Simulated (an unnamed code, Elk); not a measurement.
# CdTe: Kohn–Sham core eigenvalues

```
CELL_PARAMETERS angstrom
0.00000 3.06656 3.06656
3.06656 0.00000 3.06656
3.06656 3.06656 0.00000
ATOMIC_POSITIONS crystal
Cd 0.00000 0.00000 0.00000
Te 0.50000 0.50000 0.50000
```

Atoms are numbered in the order listed.

Conventional cell: a = 6.133 Å, b = 6.133 Å, c = 6.133 Å, α = 90.00°, β = 90.00°, γ = 90.00°. Cd (atom 1) has 6 Te at 3.07 Å as nearest neighbours. Around Te (atom 2) lie 6 Cd at 3.07 Å.

Structure from Materials Project entry mp-2388 (possibly hypothetical), not relaxed further.

Method: DFT, PBE, all-electron APW+lo, Dirac cores, scalar-relativistic bands (Elk 11.2.3 with local patches).

Numerical set-up: a Γ-centred 8×8×8 k mesh, Fermi–Dirac smearing of 0.0544 eV, R·Kmax = 8 on the mean sphere radius, lmax = 10, no spin polarisation; the unnamed code's LAPW agrees with Elk's plain run of this crystal in finding no gap (where the two part, Elk's levels and gaps are left out).

Levels are Kohn–Sham eigenvalues in eV below the Fermi level. Cores are solved by the Dirac equation on point nuclei, without Breit or QED terms; the bands are scalar-relativistic. These are initial-state values: measured binding energies are usually larger (except deep s levels of the heaviest atoms), while splittings and shifts carry over better.

Te2 (sphere radius 2.60 bohr, 49.95 e inside): 1s 31601.7, 2s 4840.0, 2p1/2 4534.2, 2p3/2 4259.7, 3s 958.85, 3p1/2 833.17, 3p3/2 782.00, 3d3/2 560.40, 3d5/2 549.70, 4s 158.78, 4p1/2 115.59, 4p3/2 105.88

Question: List the core levels of Cd1.

Answer: 1s 26506.5, 2s 3931.2, 2p1/2 3659.4, 2p3/2 3466.9, 3s 729.85, 3p1/2 620.95, 3p3/2 586.57, 3d3/2 393.92, 3d5/2 386.94, 4s 102.26.

Question: What are the spin–orbit splittings of the core shells of Cd1?

Answer: 2p 192.5 eV, 3p 34.4 eV, 3d 7.0 eV.

Shifts from these values (positive: deeper below the Fermi level) under changes of the run:

```csv
change,Cd1 1s (eV),Cd1 4s (eV),Te2 1s (eV),Te2 4p3/2 (eV)
volume scaled by 0.95,+0.08,+0.10,+0.07,+0.09
functional revPBE,?,+0.03,?,+0.04
functional PBEsol,-14.51,-0.15,-15.96,-0.16
volume scaled by 0.94,+0.10,+0.12,+0.09,+0.11
volume scaled by 0.98,+0.03,+0.04,+0.03,+0.03
volume scaled by 1.01,-0.01,-0.02,-0.01,-0.02
volume scaled by 1.04,-0.05,-0.06,-0.05,-0.06
volume scaled by 0.96,+0.06,+0.08,+0.06,+0.07
volume scaled by 0.99,+0.01,+0.02,+0.01,+0.02
volume scaled by 1.02,-0.03,-0.03,-0.03,-0.03
volume scaled by 1.06,-0.07,-0.09,-0.07,-0.09
```

Question: What belongs in the row "functional revPBE", column "Te2 1s (eV)"?

Answer: +1.18.

Question: Fill in "Cd1 1s (eV)" for the row "functional revPBE".

Answer: +1.10.

Wall time of the runs with 2 atoms in the input: unnamed code, 14 s. They ran on one thread of Arm Neoverse V1 or Intel Xeon 6975P-C (Granite Rapids), where recorded. Some hosts were shared, so the times are rough. The unnamed code was a development build.
